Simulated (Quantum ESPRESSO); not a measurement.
# CsH (Fm-3m) in Quantum ESPRESSO: notebook

Aim: see how the results for CsH move with the level of theory and the settings. Levels: LDA, PBE. Tasks: dielectric tensor.

Everything below comes from runs of Quantum ESPRESSO 7.5. Logs are shortened: lines on timing, memory, paths and dates and some standing lists are left out, and cuts for length are marked.

## Step 1: Starting point

The structure is cubic, space group Fm-3m (No. 225). Conventional cell: a = 6.376 Å, b = 6.376 Å, c = 6.376 Å, α = 90.00°, β = 90.00°, γ = 90.00°. Cs (site symmetry m-3m) is surrounded by 6 H at 3.19 Å. H (site symmetry m-3m) is surrounded by 6 Cs at 3.19 Å.

## Step 2: Dielectric tensor, LDA

Contents of pw.in:

```
&CONTROL
  calculation = 'scf'
  prefix = 'pwscf'
  outdir = './tmp'
  pseudo_dir = './pseudo'
  tprnfor = .true.
  tstress = .true.
  disk_io = 'low'
/
&SYSTEM
  ibrav = 0
  nat = 2
  ntyp = 2
  ecutwfc = 45
  ecutrho = 360
  nbnd = 10
  occupations = 'smearing'
  smearing = 'fd'
  degauss = 0.00367493
/
&ELECTRONS
  conv_thr = 4d-10
  electron_maxstep = 120
  mixing_beta = 0.5
/
ATOMIC_SPECIES
Cs   132.9055 cs_lda_v1.uspp.F.UPF
H      1.0080 h_lda_v1.4.uspp.F.UPF
CELL_PARAMETERS angstrom
   0.0000000000    3.1880000000    3.1880000000
   3.1880000000    0.0000000000    3.1880000000
   3.1880000000    3.1880000000    0.0000000000
ATOMIC_POSITIONS crystal
Cs     0.0000000000    0.0000000000    0.0000000000
H      0.5000000000    0.5000000000    0.5000000000
K_POINTS automatic
6 6 6 1 1 1
```

Contents of gamma.in:

```
&CONTROL
  calculation = 'bands'
  prefix = 'pwscf'
  outdir = './tmp'
  pseudo_dir = './pseudo'
  disk_io = 'low'
  verbosity = 'high'
/
&SYSTEM
  ibrav = 0
  nat = 2
  ntyp = 2
  ecutwfc = 45
  ecutrho = 360
  nbnd = 10
  occupations = 'smearing'
  smearing = 'fd'
  degauss = 0.00367493
/
&ELECTRONS
  conv_thr = 1d-08
  electron_maxstep = 120
  mixing_beta = 0.5
  diago_full_acc = .true.
  startingwfc = 'random'
/
ATOMIC_SPECIES
Cs   132.9055 cs_lda_v1.uspp.F.UPF
H      1.0080 h_lda_v1.4.uspp.F.UPF
CELL_PARAMETERS angstrom
   0.0000000000    3.1880000000    3.1880000000
   3.1880000000    0.0000000000    3.1880000000
   3.1880000000    3.1880000000    0.0000000000
ATOMIC_POSITIONS crystal
Cs     0.0000000000    0.0000000000    0.0000000000
H      0.5000000000    0.5000000000    0.5000000000
K_POINTS crystal
1
0.0 0.0 0.0 1
```

Contents of scf2.in:

```
&CONTROL
  calculation = 'scf'
  prefix = 'pwscf'
  outdir = './tmp'
  pseudo_dir = './pseudo'
  tprnfor = .true.
  tstress = .true.
  disk_io = 'low'
/
&SYSTEM
  ibrav = 0
  nat = 2
  ntyp = 2
  ecutwfc = 45
  ecutrho = 360
  nbnd = 10
  occupations = 'fixed'
/
&ELECTRONS
  conv_thr = 1d-13
  electron_maxstep = 120
  mixing_beta = 0.5
  startingpot = 'file'
/
ATOMIC_SPECIES
Cs   132.9055 cs_lda_v1.uspp.F.UPF
H      1.0080 h_lda_v1.4.uspp.F.UPF
CELL_PARAMETERS angstrom
   0.0000000000    3.1880000000    3.1880000000
   3.1880000000    0.0000000000    3.1880000000
   3.1880000000    3.1880000000    0.0000000000
ATOMIC_POSITIONS crystal
Cs     0.0000000000    0.0000000000    0.0000000000
H      0.5000000000    0.5000000000    0.5000000000
K_POINTS automatic
6 6 6 1 1 1
```

Contents of ph.in:

```
dielectric of CsH
&INPUTPH
  prefix = 'pwscf'
  outdir = './tmp'
  tr2_ph = 1d-18
  fildyn = 'dyn'
  niter_ph = 90
  alpha_mix(1) = 0.7
  epsil = .true.
  trans = .false.
  zeu = .true.
/
0.0000000000 0.0000000000 0.0000000000
```

Potentials or basis: GBRV 1.5 LDA.

Started as:

```
OMP_NUM_THREADS=1 pw.x -in pw.in > pw.out
OMP_NUM_THREADS=1 pw.x -in gamma.in > gamma.out
OMP_NUM_THREADS=1 pw.x -in scf2.in > scf2.out
OMP_NUM_THREADS=1 ph.x -in ph.in > ph.out
```

pw.out:

```text
This program is part of the open-source Quantum ESPRESSO suite
     for quantum simulation of materials; please cite
[... 9 lines left out ...]
     --------------------
     sticks:   dense  smooth     PW     G-vecs:    dense   smooth      PW
     Sum        1801     913    271                50557    17933    2975

     Using Slab Decomposition

     bravais-lattice index     =            0
     lattice parameter (alat)  =       8.5199  a.u.
     unit-cell volume          =     437.3021 (a.u.)^3
     number of atoms/cell      =            2
     number of atomic types    =            2
     number of electrons       =        10.00
     number of Kohn-Sham states=           10
     kinetic-energy cutoff     =      45.0000  Ry
     charge density cutoff     =     360.0000  Ry
     scf convergence threshold =      4.0E-10
     mixing beta               =       0.5000
     number of iterations used =            8  plain     mixing
     Exchange-correlation=  SLA  PZ   NOGX NOGC
                           (   1   1   0   0   0   0   0)

     celldm(1)=   8.519854  celldm(2)=   0.000000  celldm(3)=   0.000000
     celldm(4)=   0.000000  celldm(5)=   0.000000  celldm(6)=   0.000000

     crystal axes: (cart. coord. in units of alat)
               a(1) = (   0.000000   0.707107   0.707107 )
               a(2) = (   0.707107   0.000000   0.707107 )
               a(3) = (   0.707107   0.707107   0.000000 )

     reciprocal axes: (cart. coord. in units 2 pi/alat)
               b(1) = ( -0.707107  0.707107  0.707107 )
               b(2) = (  0.707107 -0.707107  0.707107 )
               b(3) = (  0.707107  0.707107 -0.707107 )

     PseudoPot. # 1 for Cs read from file:
     cs_lda_v1.uspp.F.UPF
     Pseudo is Ultrasoft + core correction, Zval =  9.0
     Generated by new atomic code, or converted to UPF format
     Using radial grid of  905 points,  6 beta functions with:
                l(1) =   0
                l(2) =   0
                l(3) =   1
                l(4) =   1
                l(5) =   2
                l(6) =   2
     Q(r) pseudized with  6 coefficients,  rinner =    1.500   1.500   1.500
                                                       1.500   1.500

     PseudoPot. # 2 for H  read from file:
     h_lda_v1.4.uspp.F.UPF
     Pseudo is Ultrasoft, Zval =  1.0
     Generated by new atomic code, or converted to UPF format
     Using radial grid of  615 points,  2 beta functions with:
                l(1) =   0
                l(2) =   0
     Q(r) pseudized with  8 coefficients,  rinner =    0.700

     atomic species   valence    mass     pseudopotential
     Cs                9.00   132.90550     Cs( 1.00)
     H                 1.00     1.00800     H ( 1.00)

     48 Sym. Ops., with inversion, found

   Cartesian axes

     site n.     atom                  positions (alat units)
         1        Cs     tau(   1) = (   0.0000000   0.0000000   0.0000000  )
         2        H      tau(   2) = (   0.7071068   0.7071068   0.7071068  )

     number of k points=    28  Fermi-Dirac smearing, width (Ry)=  0.0037
                       cart. coord. in units 2pi/alat
        k(    1) = (   0.0589256   0.0589256   0.0589256), wk =   0.0185185
        k(    2) = (   0.1767767   0.1767767  -0.0589256), wk =   0.0555556
        k(    3) = (   0.2946278   0.2946278  -0.1767767), wk =   0.0555556
        k(    4) = (  -0.2946278  -0.2946278   0.4124790), wk =   0.0555556
        k(    5) = (  -0.1767767  -0.1767767   0.2946278), wk =   0.0555556
        k(    6) = (  -0.0589256  -0.0589256   0.1767767), wk =   0.0555556
[... 20 lines left out ...]
        k(   27) = (   0.2946278   0.2946278   0.2946278), wk =   0.0185185
        k(   28) = (  -0.2946278  -0.2946278   0.8838835), wk =   0.0555556

     Dense  grid:    50557 G-vectors     FFT dimensions: (  54,  54,  54)

     Smooth grid:    17933 G-vectors     FFT dimensions: (  40,  40,  40)

     Initial potential from superposition of free atoms

     starting charge       9.9682, renormalised to      10.0000
     Starting wfcs are   14 randomized atomic wfcs

     Self-consistent Calculation

     iteration #  1     ecut=    45.00 Ry     beta= 0.50
     Davidson diagonalization with overlap
     ethr =  1.00E-02,  avg # of iterations =  3.6

     total energy              =     -64.18583739 Ry
     estimated scf accuracy    <       0.15699715 Ry

     iteration #  2     ecut=    45.00 Ry     beta= 0.50
     Davidson diagonalization with overlap
     ethr =  1.57E-03,  avg # of iterations =  1.9

     total energy              =     -64.20751810 Ry
     estimated scf accuracy    <       0.00353613 Ry

     iteration #  3     ecut=    45.00 Ry     beta= 0.50
     Davidson diagonalization with overlap
     c_bands:  1 eigenvalues not converged
     ethr =  3.54E-05,  avg # of iterations =  5.0

     total energy              =     -64.20815587 Ry
     estimated scf accuracy    <       0.00052430 Ry

     iteration #  4     ecut=    45.00 Ry     beta= 0.50
     Davidson diagonalization with overlap
     ethr =  5.24E-06,  avg # of iterations =  3.2

     total energy              =     -64.20818168 Ry
     estimated scf accuracy    <       0.00002807 Ry
[... 26 lines left out ...]
     total energy              =     -64.20819381 Ry
     estimated scf accuracy    <          4.1E-10 Ry

     iteration #  9     ecut=    45.00 Ry     beta= 0.50
     Davidson diagonalization with overlap
     ethr =  4.12E-12,  avg # of iterations =  3.8

     End of self-consistent calculation

          k = 0.0589 0.0589 0.0589 (  2205 PWs)   bands (ev):

   -18.3935  -4.8501  -4.7882  -4.7882   1.3588   7.8728   8.1769   8.1769
     8.6329   9.7405

          k = 0.1768 0.1768-0.0589 (  2227 PWs)   bands (ev):

   -18.3692  -5.1177  -4.8606  -4.8042   1.8741   7.0028   7.6473   8.3861
     8.9981   9.1131
[... 63 lines left out ...]
   -18.3184  -5.5492  -4.9854  -4.8996   2.7952   5.5897   7.4677   8.0363
     9.7998  10.6939

          k =-0.6482 0.0589 0.0589 (  2235 PWs)   bands (ev):

   -18.2965  -5.5036  -5.0880  -5.0518   1.9748   6.0719   8.1770  10.2469
    10.2802  11.4516

          k =-0.5303 0.1768-0.0589 (  2231 PWs)   bands (ev):

   -18.3076  -5.4439  -5.0965  -5.0065   2.2813   6.3818   7.1818   8.9896
     9.9321  11.0547

          k =-0.4125 0.0589 0.0589 (  2229 PWs)   bands (ev):

   -18.3321  -5.3266  -4.9674  -4.9578   2.1589   6.5397   7.0739   9.0730
     9.2901  10.2562

          k = 0.1768 0.1768 0.1768 (  2214 PWs)   bands (ev):
[... 41 lines left out ...]
   -18.3252  -5.6008  -4.8721  -4.8721   2.9382   5.2694   7.7453   7.7453
     9.6241  10.9268

          k =-0.2946-0.2946 0.8839 (  2239 PWs)   bands (ev):

   -18.3123  -5.5658  -5.0348  -4.9085   2.8409   5.5567   7.4786   8.0584
    10.2143  10.7866

     the Fermi energy is     4.0537 ev

!    total energy              =     -64.20819381 Ry
     estimated scf accuracy    <          1.7E-11 Ry
     smearing contrib. (-TS)   =      -0.00000000 Ry
     internal energy E=F+TS    =     -64.20819381 Ry

     The total energy is F=E-TS. E is the sum of the following terms:
     one-electron contribution =      -6.97487905 Ry
     hartree contribution      =       6.40623598 Ry
     xc contribution           =     -30.80882872 Ry
     ewald contribution        =     -32.83072202 Ry

     convergence has been achieved in   9 iterations

     Forces acting on atoms (cartesian axes, Ry/au):

     atom    1 type  1   force =    -0.00000000   -0.00000000    0.00000000
     atom    2 type  2   force =    -0.00000000   -0.00000000    0.00000000

     Total force =     0.000000     Total SCF correction =     0.000000

     Computing stress (Cartesian axis) and pressure

          total   stress  (Ry/bohr**3)                   (kbar)     P=      -12.99
  -0.00008832  -0.00000000   0.00000000          -12.99       -0.00        0.00
  -0.00000000  -0.00008832   0.00000000           -0.00      -12.99        0.00
   0.00000000   0.00000000  -0.00008832            0.00        0.00      -12.99

=------------------------------------------------------------------------------=
   JOB DONE.
=------------------------------------------------------------------------------=
```

scf2.out:

```text
This program is part of the open-source Quantum ESPRESSO suite
     for quantum simulation of materials; please cite
[... 9 lines left out ...]
     --------------------
     sticks:   dense  smooth     PW     G-vecs:    dense   smooth      PW
     Sum        1801     913    271                50557    17933    2975
[... 297 lines left out ...]
  -0.00008832  -0.00000000  -0.00000000          -12.99       -0.00       -0.00
  -0.00000000  -0.00008832  -0.00000000           -0.00      -12.99       -0.00
  -0.00000000  -0.00000000  -0.00008832           -0.00       -0.00      -12.99

=------------------------------------------------------------------------------=
   JOB DONE.
=------------------------------------------------------------------------------=
```

Run time: 75 s. Hardware: 1 thread of AMD EPYC 7R43 (Zen 3), shared host; peak memory 0.22 GiB.

Results:

| Quantity | Value |
| --- | --- |
| Free energy | -873.5970 eV |
| Pressure | -1.3 GPa |
| Electronic dielectric tensor (diagonal) | 3.27 |
| Born charges (mean of the diagonal) | Cs +1.13; H -1.13 e |

Electronic dielectric tensor:
```
3.27 0.00 0.00
0.00 3.27 0.00
0.00 0.00 3.27
```

Born effective charge tensors (e):
atom 1, Cs
```
1.13 0.00 0.00
0.00 1.13 0.00
0.00 0.00 1.13
```
atom 2, H
```
-1.13  0.00  0.00
 0.00 -1.13  0.00
 0.00  0.00 -1.13
```

[end of part 1 of 2]
